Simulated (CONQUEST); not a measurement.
LaTe2 in CONQUEST: convergence with k mesh

The system is LaTe2.

```
La Te
1.0
     4.55600    0.00000    0.00000
     0.00000    4.55600    0.00000
     0.00000    0.00000    9.17600
La Te
2 4
Direct
  0.50998 0.99704 0.27971
  0.98825 0.52503 0.71987
  0.46457 0.00946 0.64857
  0.03974 0.49565 0.36603
  0.51512 0.51477 0.00701
  0.99112 0.99393 0.98136
```

The cell isn't the ideal one: atoms moved at random.

```yaml
Program: CONQUEST 1.3
Task: convergence study
Functional: PBE
Potentials_or_basis: PseudoDojo NC PBE, DZP, grid cutoff 120 Ha
k_mesh: 1 × 1 × 1
Occupations: fermi-dirac, width 0.05 eV
Spin: no spin polarisation
```

These are the settings of the first run; the series varies k mesh, with any setting tied to it.

Hardware: 1 thread of AMD EPYC 7B13 (Zen 3), with other jobs on the host.

**Question.** The values tried are 1 × 1 × 1, 2 × 2 × 1, 3 × 3 × 2, 4 × 4 × 2, 5 × 5 × 3, 6 × 6 × 3, 7 × 7 × 4, 9 × 9 × 5, loosest first. From which on does the energy stay within 1 meV/atom of the tightest run that finished?

**Answer.** From 7 × 7 × 4 on.

| k mesh | energy less the tightest run, at zero smearing (meV/atom) | pressure (GPa) | largest force (eV/Å) | gap on the mesh (eV) | SCF cycles | CPU time (s) | peak memory (GiB) |
| --- | --- | --- | --- | --- | --- | --- | --- |
| 1 × 1 × 1 | 1766.72 | 11.56 | 2.875 | 0.162 | 17 | 99 | 1.7 |
| 2 × 2 × 1 | -92.18 | 2.70 | 1.757 | 0.000 | 10 | 85 | 1.7 |
| 3 × 3 × 2 | 28.55 | 3.58 | 1.437 | 0.000 | 10 | 91 | 1.7 |
| 4 × 4 × 2 | 8.43 | 3.56 | 1.350 | 0.000 | 10 | 110 | 1.7 |
| 5 × 5 × 3 | -7.79 | 3.57 | 1.213 | 0.000 | 10 | 120 | 1.7 |
| 6 × 6 × 3 | 1.58 | 3.64 | 1.300 | 0.000 | 10 | 150 | 1.7 |
| 7 × 7 × 4 | 0.36 | 3.59 | 1.313 | 0.000 | 10 | 200 | 1.7 |
| 9 × 9 × 5 | 0.00 | 3.62 | 1.326 | 0.000 | 10 | 270 | 1.7 |

Against the tightest run, the pressure stays within 0.1 GPa from 3 × 3 × 2 on; the gap on the mesh stays within 0.01 eV from 2 × 2 × 1 on. Not settled before the last step: the largest force (to 0.005 eV/Å). Meshes of other sizes hit other points, so gaps and Fermi surfaces needn't settle smoothly. The tightest run that finished is the yardstick and may itself not be fully converged.

Caveat, for the tightest run too: the basis of atomic orbitals isn't converged, which shifts pressures, moduli and gaps. Spin-orbit coupling is left out, which matters for the levels of La, Te.
